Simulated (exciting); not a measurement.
# Si (I4_1/amd) in exciting: a series of runs

Aim: see how the results for Si move with the level of theory and the settings. Levels: RPBE, PBE. Tasks: single point.

Everything below comes from runs of exciting sodium. Logs are shortened: lines on timing, memory, paths and dates and some standing lists are left out, and cuts for length are marked.

## (1) Starting point

Symmetry: I4_1/amd, No. 141, tetragonal system. Conventional cell: a = 4.743 Å, b = 4.743 Å, c = 2.659 Å, α = 90.00°, β = 90.00°, γ = 90.00°. Around Si (site symmetry -4m2) lie 6 Si at 2.46 to 2.66 Å.

This isn't the form of Si at room conditions, which is diamond.

## (2) Single point, RPBE

input.xml reads:

```xml
<input>
  <title>Si</title>
  <structure speciespath="./" tshift="false">
    <crystal scale="1">
      <basevect>-4.481244195028 4.481244195028 2.511947533855</basevect>
      <basevect>4.481244195028 -4.481244195028 2.511947533855</basevect>
      <basevect>4.481244195028 4.481244195028 -2.511947533855</basevect>
    </crystal>
    <species speciesfile="Si.xml" rmt="2">
      <atom coord="0.500000000000 0.500000000000 0.000000000000"/>
      <atom coord="0.250000000000 0.750000000000 0.500000000000"/>
    </species>
  </structure>
  <groundstate do="fromscratch" ngridk="11 11 11" rgkmax="7.5" gmaxvr="14" lmaxapw="10" lmaxmat="10" lmaxvr="8" stype="Gaussian" swidth="0.00367493" nempty="10" ValenceRelativity="iora*" epsengy="1e-05" epspot="1e-05" maxscl="60" tforce="true" outputlevel="normal">
    <libxc exchange="XC_GGA_X_RPBE" correlation="XC_GGA_C_PBE"/>
  </groundstate>
  <properties>
    <chargedensityplot>
      <plot3d>
        <box grid="19 19 19">
          <origin coord="0 0 0"/>
          <point coord="1 0 0"/>
          <point coord="0 1 0"/>
          <point coord="0 0 1"/>
        </box>
      </plot3d>
    </chargedensityplot>
    <elfplot>
      <plot3d>
        <box grid="19 19 19">
          <origin coord="0 0 0"/>
          <point coord="1 0 0"/>
          <point coord="0 1 0"/>
          <point coord="0 0 1"/>
        </box>
      </plot3d>
    </elfplot>
    <exccplot>
      <plot3d>
        <box grid="19 19 19">
          <origin coord="0 0 0"/>
          <point coord="1 0 0"/>
          <point coord="0 1 0"/>
          <point coord="0 0 1"/>
        </box>
      </plot3d>
    </exccplot>
  </properties>
</input>
```

Potentials or basis: all-electron LAPW+lo, shipped species files, valence relativity iora*.

Launch:

```
$ OMP_NUM_THREADS=1 exciting_smp
```

INFO.OUT:

```text
================================================================================
EXCITING SODIUM started
[... 10 lines left out ...]

 Lattice vectors (cartesian) :
     -4.4812441950      4.4812441950      2.5119475339
      4.4812441950     -4.4812441950      2.5119475339
      4.4812441950      4.4812441950     -2.5119475339

 Reciprocal lattice vectors (cartesian) :
      0.0000000000      0.7010536621      1.2506601397
      0.7010536621      0.0000000000      1.2506601397
      0.7010536621      0.7010536621      0.0000000000

 Unit cell volume                           :     201.7751953265
 Brillouin zone volume                      :       1.2293394787

 Species :    1 (Si)
     parameters loaded from                 :    Si.xml
     name                                   :    silicon
     nuclear charge                         :     -14.00000000
     electronic charge                      :      14.00000000
     atomic mass                            :   51196.73454000
     muffin-tin radius                      :       2.00000000
     # of radial points in muffin-tin       :     300

     atomic positions (lattice) :
       1 :   0.50000000  0.50000000  0.00000000
       2 :   0.25000000  0.75000000  0.50000000

 Total number of atoms per unit cell        :       2

 Spin treatment                             :    spin-unpolarised

 Number of Bravais lattice symmetries       :      16
 Number of crystal symmetries               :      16

 k-point grid                               :      11   11   11
 Total number of k-points                   :     126
 k-point set is reduced with crystal symmetries

 R^MT_min * |G+k|_max (rgkmax)              :       7.50000000
 Species with R^MT_min                      :       1 (Si)
 Maximum |G+k| for APW functions            :       3.75000000
 Maximum |G| for potential and density      :      14.00000000

 G-vector grid sizes                        :      32    32    32
 Total number of G-vectors                  :    9311

 Maximum angular momentum used for
     APW functions                          :      10
     computing H and O matrix elements      :      10
     potential and density                  :       8
     inner part of muffin-tin               :       2

 Total nuclear charge                       :     -28.00000000
 Total electronic charge                    :      28.00000000
 Total core charge                          :      20.00000000
 Total valence charge                       :       8.00000000

 Number of empty states                     :      10
 Total number of valence states             :      15

 Maximum Hamiltonian size                   :     199
 Maximum number of plane-waves              :     191
 Total number of local-orbitals             :       8

 Exchange-correlation type                  :     100
     libxc; exchange: Hammer, Hansen, and Norskov; correlation: Perdew, Burke & Ernzerhof (see libxc for references)

 Smearing scheme                            :    Gaussian
 Smearing width                             :       0.00367493

 Using multisecant Broyden potential mixing
[... 16 lines left out ...]
+ SCF iteration number :    1                                                  +
++++++++++++++++++++++++++++++++++++++++++++++++++++++++++++++++++++++++++++++++
 Total energy                               :      -580.06823416
 _______________________________________________________________
 Fermi energy                               :         0.33172311
 Kinetic energy                             :       582.36287275
 Coulomb energy                             :     -1120.40080594
 Exchange energy                            :       -40.89821715
 Correlation energy                         :        -1.13208383
[... 270 lines left out ...]
 RMS change in effective potential (target) :  0.213739E-08  ( 0.100000E-04)
 Absolute change in total energy   (target) :  0.340475E-06  ( 0.100000E-04)
 Charge distance                   (target) :  0.543313E-08  ( 0.100000E-04)
 Abs. change in max-nonIBS-force   (target) :   0.00000      ( 0.500000E-04)

++++++++++++++++++++++++++++++++++++++++++++++++++++++++++++++++++++++++++++++++
| Convergency criteria checked for the last 2 iterations                       +
| Convergence targets achieved. Performing final SCF iteration                 +
++++++++++++++++++++++++++++++++++++++++++++++++++++++++++++++++++++++++++++++++
 Total energy                               :      -580.27449808
 _______________________________________________________________
 Fermi energy                               :         0.32870605
 Kinetic energy                             :       581.95451013
 Coulomb energy                             :     -1120.20352340
 Exchange energy                            :       -40.89366730
 Correlation energy                         :        -1.13181751

 DOS at Fermi energy (states/Ha/cell)       :        22.46639960

 Electron charges :
     core                                   :        20.00000000
     core leakage                           :         0.00728055
     valence                                :         8.00000000
     interstitial                           :         4.56969858
     charge in muffin-tin spheres :
                  atom     1    Si          :        11.71515071
                  atom     2    Si          :        11.71515071
     total charge in muffin-tins            :        23.43030142
     total charge                           :        28.00000000

++++++++++++++++++++++++++++++++++++++++++++++++++++++++++++++++++++++++++++++++
+ Self-consistent loop stopped                                                 +
++++++++++++++++++++++++++++++++++++++++++++++++++++++++++++++++++++++++++++++++
 STATE.OUT is written

--------------------------------------------------------------------------------
- Writing atomic positions and forces                                          -
--------------------------------------------------------------------------------

 Atomic positions (lattice) :
 atom     1  Si  :     0.50000000    0.50000000    0.00000000
 atom     2  Si  :     0.25000000    0.75000000    0.50000000

 Total atomic forces including IBS (cartesian) :
 atom     1  Si  :     0.00000000    0.00000000    0.00000000
 atom     2  Si  :    -0.00000000   -0.00000000    0.00000000

 Atomic force components including IBS (cartesian) :
 atom     1  Si  :     0.00000000    0.00000000    0.00000000   HF force
                 :     0.00000000    0.00000000    0.00000000   core correction
                 :     0.00000000    0.00000000    0.00000000   IBS correction
 atom     2  Si  :    -0.00000000    0.00000000   -0.00000000   HF force
                 :     0.00000000    0.00000000   -0.00000000   core correction
                 :    -0.00000000   -0.00000000    0.00000000   IBS correction

********************************************************************************
* Groundstate module stopped                                                   *
********************************************************************************

================================================================================
| EXCITING SODIUM stopped                                                      =
================================================================================
```

Wall time 80 s (1 thread of Arm Neoverse V2, shared host); peak memory 0.13 GiB.

What came out:

- Free energy: -15790.0776 eV
- Band gap on the k mesh: none (metal or under the smearing width)
- All electrons inside the program's atomic spheres: Si 11.72 (radii Si 2.0 bohr)
- Density of states at the Fermi level: 0.83 states/eV per cell

Caveat: the log's total energy holds no entropy term; the free energy is that total less TS from the occupations.

## (3) Single point, PBE

input.xml reads:

```xml
<input>
  <title>Si</title>
  <structure speciespath="./" tshift="false">
    <crystal scale="1">
      <basevect>-4.481244195028 4.481244195028 2.511947533855</basevect>
      <basevect>4.481244195028 -4.481244195028 2.511947533855</basevect>
      <basevect>4.481244195028 4.481244195028 -2.511947533855</basevect>
    </crystal>
    <species speciesfile="Si.xml" rmt="2">
      <atom coord="0.500000000000 0.500000000000 0.000000000000"/>
      <atom coord="0.250000000000 0.750000000000 0.500000000000"/>
    </species>
  </structure>
  <groundstate do="fromscratch" ngridk="11 11 11" rgkmax="7.5" gmaxvr="14" lmaxapw="10" lmaxmat="10" lmaxvr="8" xctype="GGA_PBE" stype="Gaussian" swidth="0.00073499" nempty="10" ValenceRelativity="iora*" epsengy="1e-05" epspot="1e-05" maxscl="60" tforce="true" outputlevel="low"/>
</input>
```

Potentials or basis: all-electron LAPW+lo, shipped species files, valence relativity iora*.

Launch:

```
$ OMP_NUM_THREADS=1 exciting_smp
```

Run time: 59 s. Hardware: 1 thread of Arm Neoverse V2, shared host; peak memory 0.12 GiB.

It converged, with:

```yaml
Free_energy: -15783.9587 eV
Band_gap_on_the_k_mesh: none (metal or under the smearing width)
```

Levels at points of the mesh, in eV from the Fermi level:
```csv
k point,band 2,band 3,band 4,band 5,band 6,band 7
"(0.00, 0.00, 0.00)",-2.46,-2.46,-1.76,1.54,7.51,9.11
```
